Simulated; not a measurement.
# 69Ga nuclear quadrupole resonance in SrYGa₃O₇

Cell: a computed structure from the Materials Project (it need not be an observed phase).

Space group Cmm2 (No. 35); a = 11.1752, b = 11.5015, c = 5.2984 Å.

```csv
site,Wyckoff,site symmetry,x,y,z
Sr,4e,m..,0.5000,0.6625,0.5085
Y,4d,.m.,0.6596,0.0000,0.4821
Ga5,4e,m..,0.5000,0.8609,0.9647
Ga6,4d,.m.,0.8498,0.0000,0.0326
Ga9,4c,..2,0.2500,0.2500,0.0083
O11,2a,mm2,0.0000,0.0000,0.1757
O12,2b,mm2,0.5000,0.0000,0.7785
O13,4e,m..,0.5000,0.8764,0.3081
O14,4d,.m.,0.8406,0.0000,0.6919
O17,8f,1,0.6269,0.7915,0.7956
O18,8f,1,0.7767,0.1216,0.2177
```

One atom of each set is listed; the run and its k-mesh use a cell of 24 atoms with edges of 8.02, 8.02, 5.30 Å.

Level of theory: DFT, r2SCAN, plane waves and PAW, scalar-relativistic, 500 eV cutoff, Γ-centred 3×3×5 k-points, Fermi–Dirac smearing 0.02 eV.

69Ga: I = 3/2, Q = 171.0 mb (year-2017 value). Static lattice, zero field.

Problem. At which frequencies do the 69Ga NQR lines lie?

Solution. For I = 3/2 there is one line, ν = (|C_Q|/2)(1 + η²/3)^½.

```csv
site,atoms,V_zz (10²¹ V/m²),C_Q (MHz),η,line frequencies (MHz)
Ga5,2,-6.43,-26.6,0.66,14.2
Ga6,2,-7.20,-29.8,0.47,15.4
Ga9,2,3.49,14.4,0.61,7.66
```

Problem. And for Ga-71 (I = 3/2, Q = 107.0 mb) on Ga6?

Solution. C_Q scales with Q to -18.6 MHz, with lines at 9.64 MHz.

At this cell the principal stresses reach 5 GPa in size with r2SCAN, which can matter for small gradients. The largest force is 0.4 eV/Å, so the atoms aren't at the calculated equilibrium and relaxing them would move these values.

The run took 3.2 min of wall time (3.2 min of CPU time) and 1.3 GiB at its peak, on 1 thread of Arm Neoverse V1 (aarch64; 8 cores open to the job, memory cap 2.5 GiB, no GPU), a shared host with a load of 0.4 a core.
